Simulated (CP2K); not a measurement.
**PbSe: equation of state with LDA**

PbSe:

```xyz
2
Lattice="3.7843 0.0000 0.0000 0.0000 3.7843 0.0000 0.0000 0.0000 3.7843" Properties=species:S:1:pos:R:3 pbc="T T T"
Pb    0.0000    0.0000    0.0000
Se    1.8922    1.8922    1.8922
```

Measurements of this composition are mostly on another form, of space group No. 225.

| Item | Value |
| --- | --- |
| Program | CP2K 2026.2 |
| Task | equation of state |
| Functional | LDA |
| Potentials or basis | GTH_POTENTIALS Pb GTH-PADE-q4, Se GTH-PADE-q6; TZVP-MOLOPT-PBE-GTH basis |
| Density cutoff | 6123 eV |
| k mesh | 7 × 7 × 7 |
| Occupations | fermi-dirac, width 0.05 eV |
| Spin | no spin polarisation |

```json
{"Equilibrium volume": "24.71 Å³/atom (rough: see the caveat)", "Bulk modulus": "62 GPa (rough)"}
```

Energy against volume, from the lowest point:
```csv
volume (Å³/atom),energy (meV/atom)
25.472,0.00
26.014,7.81
26.556,19.08
27.098,33.43
27.640,50.51
28.182,70.03
28.724,91.68
```

All runs of the series together: 58 s on 1 thread of Arm Neoverse V2 (shared host).

Caveat: the minimum lies near or beyond the end of the volumes run; the basis of atomic orbitals isn't converged, which shifts pressures, moduli and gaps. The run has no spin-orbit coupling, so splittings on Pb are missing.
